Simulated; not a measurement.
Crystal: BW.

```
W B
1.0
     1.58091   -4.24112    0.00000
     1.58091    4.24112    0.00000
     0.00000    0.00000    3.09513
W B
2 2
Direct
  0.14461 0.85539 0.25000
  0.85539 0.14461 0.75000
  0.43898 0.56102 0.25000
  0.56102 0.43898 0.75000
```

The cell comes from a database or a generator and needn't be the stable form of this composition.

| Property | Result |
| --- | --- |
| Program | unnamed code |
| Task | relaxation of cell and atoms |
| Functional | RPBE |
| Dispersion | D3(BJ) |
| Potentials or basis | built-in PAW |
| Cutoff | 420 eV (not typed: the program's choice for these potentials) |
| k mesh | 9 × 9 × 9 |
| Occupations | fermi-dirac, width 0.05 eV |
| Spin | no spin polarisation |

At the start: volume 10.38 Å³/atom.

**Question.** How do energy, volume and symmetry change on relaxing?

**Answer.** It ends after 10 steps and the volume is 9.37 Å³/atom (-9.7 %); space group Cmcm (No. 63, to 0.05 Å).

The path:
```csv
step,energy change (eV),largest force (eV/Å),volume (Å³)
1,0.0000,0.0394,41.50
2,-0.3511,1.9258,36.00
3,-0.5058,0.2871,37.75
4,-0.5124,0.0767,37.58
5,-0.5131,0.0107,37.47
6,-0.5132,0.0040,37.46
7,-0.5132,0.0005,37.47
8,-0.5097,0.0012,37.47
9,-0.5097,0.0001,37.46
10,-0.5097,0.0001,37.46
```

Final structure:
```xyz
4
Lattice="1.5237 -4.1147 0.0000 1.5237 4.1147 0.0000 0.0000 0.0000 2.9877" Properties=species:S:1:pos:R:3 pbc="T T T"
W     1.5237    2.9191    0.7469
W     1.5237   -2.9191    2.2408
B     1.5237    0.5045    0.7469
B     1.5237   -0.5045    2.2408
```

Caveat: the plane-wave basis is chosen anew once the cell has moved, so the energies of steps on either side of that aren't comparable; pairwise dispersion overbinds metals, which lowers pressure and volume; the PAW data sets come from PBE, with cores solved anew for the run's functional, which leaves a small shift of forces and pressure.

Timing: a run of the RPBE+D3(BJ) cell relaxation behind this (4 atoms in its input) took 41 s of wall time on one thread of Intel Xeon at 2.3 GHz, with a peak memory of 0.45 GiB. Launch command: `dft run input.yaml --threads 1 --pin off --max-ram 3584MiB --backend cpu --events-out ev --progress --plain --runs-dir out`. The host was shared with other jobs. The program was a development build.
